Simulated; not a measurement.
# Stiffness of compounds in space group Fm-3m

Computed with DFT, PBEsol, all-electron LAPW, scalar-relativistic.

All compounds have space group Fm-3m with 2 atoms in the primitive cell. V0, B0 and B0′ come from third-order Birch–Murnaghan fits to pressures at five volumes, with shape and internal coordinates held; prototypes and MP cells needn't be known phases. No run is spin-polarised.

Where a row has no spin, whether a magnetic state lies lower isn't shown here.

Spin–orbit coupling is left out, though it moves levels of the heavy atoms by tenths of an eV or more.

YAs: Y 4a (0.000 0.000 0.000), As 4b (0.500 0.000 0.000); COD 9008767, reported; 12×12×12 mesh, smearing 0.05 eV; no spin
BiSe: Bi 4a (0.000 0.000 0.000), Se 4b (0.500 0.000 0.000); COD 9008603, reported; 8×8×8 mesh, smearing 0.01 eV; no spin
TaC: Ta 4a (0.000 0.000 0.000), C 4b (0.500 0.000 0.000); COD 9008731, reported; 13×13×13 mesh, smearing 0.08 eV; no spin
SnS: Sn 4b (0.500 0.000 0.000), S 4a (0.000 0.000 0.000); COD 1537798, reported; 9×9×9 mesh, smearing 0.03 eV; no spin
LaSb: La 4a (0.000 0.000 0.000), Sb 4b (0.500 0.000 0.000); COD 1537613, reported; 10×10×10 mesh, smearing 0.05 eV; no spin
SrO: Sr 4a (0.000 0.000 0.000), O 4b (0.500 0.000 0.000); COD 1100027, reported, may be off; 8×8×8 mesh, smearing 0.03 eV; no spin

| compound | V0 (Å³/atom) | B0 (GPa) | B0′ |
| --- | --- | --- | --- |
| YAs | 23.74 | ? | 4.0 |
| BiSe | 27.94 | 64 | 4.1 |
| TaC | 10.93 | 341 | 4.2 |
| SnS | 23.69 | 61 | 4.2 |
| LaSb | 33.60 | ? | 4.1 |
| SrO | 16.80 | ? | 4.5 |

Question: Give the missing entry: row "YAs", column "B0 (GPa)".

Answer: 83.

Question: What belongs in the row "SrO", column "B0 (GPa)"?

Answer: 94.

Question: Fill in "B0 (GPa)" for the row "LaSb".

Answer: 57.

Time and hardware: 57 timed runs behind this (inputs of 2 atoms) needed 3.7 to 41 s of wall time each (median 13 s), on one thread of various Arm Neoverse and Intel Xeon processors. Launch command: `dft run input.yaml --threads 1 --pin off --max-ram 3072MiB --backend cpu --events-out ev --progress --plain --runs-dir out`. The hosts were shared with other jobs. The program was a development build.
